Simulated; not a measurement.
The system is Bi2Pd (Urvantsevite).

```xyz
3
Lattice="-1.6810 1.6810 6.4915 1.6810 -1.6810 6.4915 1.6810 1.6810 -6.4915" Properties=species:S:1:pos:R:3 pbc="T T T"
Bi    0.0000    0.0000    8.2702
Bi    0.0000    0.0000    4.7128
Pd    0.0000    0.0000    0.0000
```

- Program: an electronic-structure code
- Task: relaxation of cell and atoms
- Functional: RPBE
- Potentials or basis: built-in PAW
- Cutoff: 420 eV (not typed: the program's choice for these potentials)
- k mesh: 11 × 11 × 11
- Occupations: fermi-dirac, width 0.05 eV
- Spin: no spin polarisation

At the start: volume 24.46 Å³/atom.

Question: Where does the relaxation end?

Answer: It ends after 6 steps and the volume is 26.32 Å³/atom (+7.6 %); space group I4/mmm (No. 139, to 0.05 Å).

Step by step:
```csv
step,energy change (eV),largest force (eV/Å),volume (Å³)
1,0.0000,0.2128,73.37
2,-0.0266,0.1791,84.15
3,-0.0747,0.0025,79.91
4,-0.0764,0.0104,78.97
5,-0.0764,0.0028,78.95
6,-0.0777,0.0031,78.95
```

Final structure:
```
CELL_PARAMETERS angstrom
-1.72382 1.72382 6.64178
1.72382 -1.72382 6.64178
1.72382 1.72382 -6.64178
ATOMIC_POSITIONS crystal
Bi 0.63454 0.63454 0.00000
Bi 0.36546 0.36546 0.00000
Pd 0.00000 0.00000 0.00000
```

Caveat: the plane-wave basis is chosen anew once the cell has moved, so the energies of steps on either side of that aren't comparable; the PAW data sets come from PBE, with cores solved anew for the run's functional, which leaves a small shift of forces and pressure.

Time and hardware: the RPBE cell relaxation behind this (3 atoms in its input) needed 33 s of wall time on 2 threads of Arm Neoverse V2, with a peak memory of 0.5 GiB. Launch command: `dft run input.yaml --threads 2 --pin off --max-ram 5632MiB --backend cpu --events-out ev --progress --plain --runs-dir out`. The host was shared with other jobs. The program was a development build.
